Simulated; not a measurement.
## Point defect: Al on a N site in AlGaN2

Theory: DFT PBE, scalar-relativistic, plane waves, PAW. Run with 420 eV cutoff, 1×1×1 k-mesh, Gaussian smearing of 0.01 eV, collinear spin in charge -1 alone.

Host crystal, relaxed:

```
Al Ga N
1.0
     3.17222    0.00000    0.00000
    -1.58611    2.74722    0.00000
     0.00000    0.00000    5.14278
Al Ga N
1 1 2
Cartesian
  0.0000 0.0000 5.1392
  1.5861 0.9157 2.5574
  1.5861 0.9157 0.5743
  0.0000 0.0000 3.2305
```

Supercell of 72 atoms, rows in host cell vectors: 3 0 0; 0 3 0; 0 0 2. Atoms relax at the host's cell, keeping the symmetry that the supercell leaves at the site. The cell is small, so energies carry finite-size errors of tenths of an eV. The zone centre alone is far too coarse a mesh for this cell, so the numbers show that error and aren't the defect's converged properties. The host's Kohn–Sham gap is 2.69 eV.

Defect: Al on a N site, charge -2.

Command:

```bash
dft run input.yaml --threads 4 --pin off --max-ram 10240MiB --backend cpu --events-out ev --progress --plain --runs-dir out
```

The input:

```yaml
crystal:
  lattice:
    - [9.5166624116, -1.0e-10, 0.0]
    - [-4.7583312057, 8.2416714077, 0.0]
    - [0.0, 0.0, 10.2855511544]
  atoms:
    - { symbol: Al, position: [0.3354170189, 0.3375007044, 0.5110216976] }
    - { symbol: Al, position: [0.3526689249, 0.3720045164, 0.9808196777] }
    - { symbol: Al, position: [0.3330594329, 0.6665297164, 0.4967259331] }
    - { symbol: Al, position: [0.3344811027, 0.6672405514, 0.9993683557] }
    - { symbol: Al, position: [0.3354170189, -0.0020836856, 0.5110216976] }
    - { symbol: Al, position: [0.3526689249, -0.0193355915, 0.9808196777] }
    - { symbol: Al, position: [0.6680211522, 0.3340105761, 0.4968320862] }
    - { symbol: Al, position: [0.6662236593, 0.3331118297, 0.9998027672] }
    - { symbol: Al, position: [0.6668036169, 0.6665297164, 0.4967259331] }
    - { symbol: Al, position: [0.666092782, 0.6672405514, 0.9993683557] }
    - { symbol: Al, position: [0.6668036169, 0.0002739004, 0.4967259331] }
    - { symbol: Al, position: [0.666092782, -0.0011477694, 0.9993683557] }
    - { symbol: Al, position: [-0.0006772428, 0.3340105761, 0.4968320862] }
    - { symbol: Al, position: [0.0002215037, 0.3331118297, 0.9998027672] }
    - { symbol: Al, position: [-0.0006772428, 0.6653121812, 0.4968320862] }
    - { symbol: Al, position: [0.0002215037, 0.667109674, 0.9998027672] }
    - { symbol: Al, position: [-0.0041673711, -0.0020836856, 0.5110216976] }
    - { symbol: Al, position: [-0.0386711831, -0.0193355915, 0.9808196777] }
    - { symbol: Ga, position: [0.2222222222, 0.1111111111, 0.2899521892] }
    - { symbol: Ga, position: [0.2222222222, 0.1111111111, 0.7581367923] }
    - { symbol: Ga, position: [0.2243851674, 0.4431136968, 0.2503105577] }
    - { symbol: Ga, position: [0.2189796053, 0.4479376502, 0.7446554659] }
    - { symbol: Ga, position: [0.2243851674, 0.7812714706, 0.2503105577] }
    - { symbol: Ga, position: [0.2189796053, 0.7710419552, 0.7446554659] }
    - { symbol: Ga, position: [0.5520618627, 0.1089481659, 0.2503105577] }
    - { symbol: Ga, position: [0.5622913782, 0.114353728, 0.7446554659] }
    - { symbol: Ga, position: [0.5520618627, 0.4431136968, 0.2503105577] }
    - { symbol: Ga, position: [0.5622913782, 0.4479376502, 0.7446554659] }
    - { symbol: Ga, position: [0.5555555556, 0.7777777778, 0.2491802675] }
    - { symbol: Ga, position: [0.5555555556, 0.7777777778, 0.7467076709] }
    - { symbol: Ga, position: [0.8902196365, 0.1089481659, 0.2503105577] }
    - { symbol: Ga, position: [0.8853956832, 0.114353728, 0.7446554659] }
    - { symbol: Ga, position: [0.8888888889, 0.4444444444, 0.2462853137] }
    - { symbol: Ga, position: [0.8888888889, 0.4444444444, 0.7481669104] }
    - { symbol: Ga, position: [0.8902196365, 0.7812714706, 0.2503105577] }
    - { symbol: Ga, position: [0.8853956832, 0.7710419552, 0.7446554659] }
    - { symbol: Al, position: [0.2222222222, 0.1111111111, 0.0716008128] }
    - { symbol: "N", position: [0.2222222222, 0.1111111111, 0.5603222658] }
    - { symbol: "N", position: [0.2227505844, 0.4505326775, 0.0552734848] }
    - { symbol: "N", position: [0.2192703746, 0.4465546366, 0.5552239655] }
    - { symbol: "N", position: [0.2227505844, 0.7722179069, 0.0552734848] }
    - { symbol: "N", position: [0.2192703746, 0.7727157381, 0.5552239655] }
    - { symbol: "N", position: [0.5611154264, 0.1105827489, 0.0552734848] }
    - { symbol: "N", position: [0.5606175953, 0.1140629587, 0.5552239655] }
    - { symbol: "N", position: [0.5611154264, 0.4505326775, 0.0552734848] }
    - { symbol: "N", position: [0.5606175953, 0.4465546366, 0.5552239655] }
    - { symbol: "N", position: [0.5555555556, 0.7777777778, 0.0548966598] }
    - { symbol: "N", position: [0.5555555556, 0.7777777778, 0.553701238] }
    - { symbol: "N", position: [0.8828006558, 0.1105827489, 0.0552734848] }
    - { symbol: "N", position: [0.8867786968, 0.1140629587, 0.5552239655] }
    - { symbol: "N", position: [0.8888888889, 0.4444444444, 0.0540387317] }
    - { symbol: "N", position: [0.8888888889, 0.4444444444, 0.5540272685] }
    - { symbol: "N", position: [0.8828006558, 0.7722179069, 0.0552734848] }
    - { symbol: "N", position: [0.8867786968, 0.7727157381, 0.5552239655] }
    - { symbol: "N", position: [0.3394135414, 0.3454937495, 0.3306055948] }
    - { symbol: "N", position: [0.3382672032, 0.343201073, 0.8006174091] }
    - { symbol: "N", position: [0.3331281344, 0.6665640672, 0.3125030673] }
    - { symbol: "N", position: [0.3344413227, 0.6672206614, 0.8145869629] }
    - { symbol: "N", position: [0.3394135414, -0.0060802081, 0.3306055948] }
    - { symbol: "N", position: [0.3382672032, -0.0049338699, 0.8006174091] }
    - { symbol: "N", position: [0.6662634781, 0.333131739, 0.3114302701] }
    - { symbol: "N", position: [0.6670986966, 0.3335493483, 0.814953886] }
    - { symbol: "N", position: [0.6667692662, 0.6665640672, 0.3125030673] }
    - { symbol: "N", position: [0.666112672, 0.6672206614, 0.8145869629] }
    - { symbol: "N", position: [0.6667692662, 0.000205199, 0.3125030673] }
    - { symbol: "N", position: [0.666112672, -0.0011079894, 0.8145869629] }
    - { symbol: "N", position: [0.0002015943, 0.333131739, 0.3114302701] }
    - { symbol: "N", position: [-0.0002160149, 0.3335493483, 0.814953886] }
    - { symbol: "N", position: [0.0002015943, 0.6670698552, 0.3114302701] }
    - { symbol: "N", position: [-0.0002160149, 0.6662346368, 0.814953886] }
    - { symbol: "N", position: [-0.0121604162, -0.0060802081, 0.3306055948] }
    - { symbol: "N", position: [-0.0098677397, -0.0049338699, 0.8006174091] }
  host:
    lattice:
      - [3.1722208039, 0.0, 0.0]
      - [-1.5861104019, 2.7472238026, 0.0]
      - [0.0, 0.0, 5.1427755772]
    atoms:
      - { symbol: Al, position: [0.0, 0.0, 0.9992953879] }
      - { symbol: Ga, position: [0.6666666667, 0.3333333333, 0.4972710442] }
      - { symbol: "N", position: [0.6666666667, 0.3333333333, 0.1116634289] }
      - { symbol: "N", position: [0.0, 0.0, 0.628170149] }
total_charge: -2
basis:
  ecutwfc: 420
  xc_grid: 2
kpoints:
  mp_grid: { grid: [1, 1, 1], shift: [0.0, 0.0, 0.0] }
hamiltonian:
  xc: pbe
scf:
  occupations: { method: gaussian, width: 0.01 }
output:
  forces: true
  stress: false
  eigenvalues: true
  charged_corrections:
    defect_position: [0.22222222, 0.11111111, 0.05583171]
    epsilon: [[9.311, 0.0, 0.0], [0.0, 9.311, 0.0], [0.0, 0.0, 10.5141]]
relax:
  adjacent_minimum: "off"
  f_tol: 0.025
  max_steps: 45
```

From the output:

```
Warning: RAYON_NUM_THREADS=4 ignored (pool sized by the plan → 4); use --threads N
Crystal: 72 atoms, lattice volume = 806.729 Å³
Basis set: ecut = 420 eV, 15827 PW (Γ), exchange–correlation on 128×128×144 points (8 copies of the dense FFT grid, shifted against one another)
Bands: 306, of which v1, the nominal top of the filled ones, is band 234 counted from 1 (233 counted from 0)
Symmetry: 6 space group operations
Space group: P3m1 (ITA 156), of the structure as read, at distance tolerance 9.3e-5 Å
k-points: 1
relax step   1: F+E_penalty+E_count = -91775.47148080 eV  Δ(F+E_penalty+E_count) = +0.000e0 eV  max|allowed force component| = 5.653e-1 eV/Å  Δτ_max = 0.0000 Å
relax step   2: F+E_penalty+E_count = -91775.55777199 eV  Δ(F+E_penalty+E_count) = -8.629e-2 eV  max|allowed force component| = 3.776e-1 eV/Å  Δτ_max = 0.0237 Å
relax step   3: F+E_penalty+E_count = -91775.63698878 eV  Δ(F+E_penalty+E_count) = -7.922e-2 eV  max|allowed force component| = 2.488e-1 eV/Å  Δτ_max = 0.0757 Å
relax step   4: F+E_penalty+E_count = -91775.65819614 eV  Δ(F+E_penalty+E_count) = -2.121e-2 eV  max|allowed force component| = 7.751e-2 eV/Å  Δτ_max = 0.0198 Å
relax step   5: F+E_penalty+E_count = -91775.66236238 eV  Δ(F+E_penalty+E_count) = -4.166e-3 eV  max|allowed force component| = 4.435e-2 eV/Å  Δτ_max = 0.0109 Å
relax step   6: F+E_penalty+E_count = -91775.66268101 eV  Δ(F+E_penalty+E_count) = -3.186e-4 eV  max|allowed force component| = 3.285e-2 eV/Å  Δτ_max = 0.0070 Å
relax step   7: F+E_penalty+E_count = -91775.66307718 eV  Δ(F+E_penalty+E_count) = -3.962e-4 eV  max|allowed force component| = 6.881e-3 eV/Å  Δτ_max = 0.0030 Å
SCF converged after 10 iterations
Free energy (F): -91775.663077 eV
E sigma→0 (E₀):  -91775.657750 eV
Fermi energy:    11.027300 eV
```

The relaxation gained 0.19 eV in 7 steps. It took 88 s on 4 threads of Intel(R) Xeon(R) Processor @ 2.70GHz (shared host), peak memory 1.1 GiB.